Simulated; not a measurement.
Crystal: LaTe.

```
La Te
1.0
     0.00000    3.21800    3.21800
     3.21800    0.00000    3.21800
     3.21800    3.21800    0.00000
La Te
1 1
Direct
  0.00000 0.00000 0.00000
  0.50000 0.50000 0.50000
```

Base run:

```yaml
Program: an electronic-structure code
Functional: LDA
Potentials_or_basis: built-in PAW
Cutoff: 420 eV
Density_cutoff: 1680 eV
k_mesh: 7 × 7 × 7
Occupations: fermi-dirac, width 0.05 eV
Spin: no spin polarisation
Hubbard_terms: La f U = 3 eV
```

Its results: band gap on the k mesh none (metal or under the smearing width); pressure -2.1 GPa.

Task: The run is repeated on the same cell with these changes: hubbard terms from La f U = 3 eV to La f U = 8 eV. What comes out?

Result: Band gap on the k mesh none (metal or under the smearing width); pressure -1.3 GPa.

Caveats: the magnetic or orbital state may not be the lowest; U without spin polarisation on a metal has little footing; the PAW data sets come from PBE, with cores solved anew for the run's functional, which leaves a small shift of forces and pressure; the U is typed as a test and isn't derived for this compound.

Not every run made on this cell is shown here.

Run times: of two timed runs behind this (LDA+U band structure; inputs of 2 atoms), the shorter took 3.7 s of wall time and the longer 4.1 s, on 2 threads of Arm Neoverse V2. The hosts were shared with other jobs. The program was a development build.
